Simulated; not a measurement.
# A point defect in AlP

Level of theory: DFT PBE, scalar-relativistic, plane waves, PAW. (420 eV cutoff, 2×2×2 k-mesh, shifted by half a step, Gaussian smearing of 0.01 eV, collinear spin in charge +1, -1 alone)

Host crystal, relaxed:

```yaml
crystal:
  lattice:
    - [3.88762, 0.00000, 0.00000]
    - [-1.94381, 3.36678, 0.00000]
    - [0.00000, 0.00000, 6.38084]
  atoms:
    - { symbol: Al, position: [0.33333, 0.66667, 0.00005] }
    - { symbol: Al, position: [0.66667, 0.33333, 0.50005] }
    - { symbol: P, position: [0.33333, 0.66667, 0.37495] }
    - { symbol: P, position: [0.66667, 0.33333, 0.87495] }
```

Supercell of 36 atoms, rows in host cell vectors: 1 -1 1; 1 2 1; -2 -1 1. Atoms relax at the host's cell from a start displaced at random by 0.05 Å near the defect, so other minima may exist. The cell is small, so energies carry finite-size errors of tenths of an eV. The host's Kohn–Sham gap is 1.96 eV. Atoms are taken from and returned to the elements' standard states. Charged cells are corrected for image charges with the computed static dielectric tensor (mean 10.5) and aligned with the host's potential at far atoms (alignment terms reach 0.21 eV). No band-filling term is added, and the Fermi level counts from the host's valence band top.

Starting moments were lost in some runs.

The defect is a foreign atom on an Al site at (0.333, 0.667, 0.000) of the host cell.

| charge | E_f at the valence band top (eV) | over the neutral state (eV) | moment (μB) | largest move (Å) | atoms near the site |
| --- | --- | --- | --- | --- | --- |
| +1 | 0.01 | 0.30 | 0.00 | 0.16 | 3 P at 2.53 Å, 1 P at 2.54 Å |
| 0 | -0.29 | 0.00 | 0.00 | 0.15 | 3 P at 2.52 Å, 1 P at 2.54 Å |
| -1 | 1.84 | 2.13 | 1.00 | 0.16 | 3 P at 2.52 Å, 1 P at 2.54 Å |

Among the charges computed the stable one is 0 at the valence band top and stays so across the gap. In charge +1, -1 the extra carrier would gain by moving to a band edge of the host, so it isn't bound in the gap. In charge +1 the cell has partly filled bands: a level of the defect may be part filled, the carrier may sit in the host's bands, or levels may cross between the k points, so transitions that involve it are doubtful.

Question: Which element is it? Judge by the nearest distance in charge 0 and covalent radii.
A. B
B. Sc
C. C
D. Sr
E. Cs

Answer: B. The nearest neighbour is P at 2.52 Å, and the summed covalent radii with P are 1.91 Å for B, 1.83 Å for C, 3.51 Å for Cs, 2.77 Å for Sc, 3.02 Å for Sr, so Sc fits best. Bonds can miss such sums by a tenth of an ångström or more.

This wurtzite form isn't the usual stable structure of the compound.

Time and hardware: 7 of the runs behind this took 1.9 s to 3.1 min of wall time each (median 12 s), on 1 to 4 threads of AMD EPYC 7R43 (Zen 3) or Arm Neoverse V2 (where recorded). Of these: PBE single point, 12 s on 4 threads; PBE relaxation (3 runs), 58 s to 3.1 min each on 4 threads. Launch command of the longest: `dft run input.yaml --threads 4 --pin off --max-ram 10240MiB --backend cpu --events-out ev --progress --plain --runs-dir out`. This isn't a like-for-like benchmark. Some machines were shared with other jobs. The program was a development build.
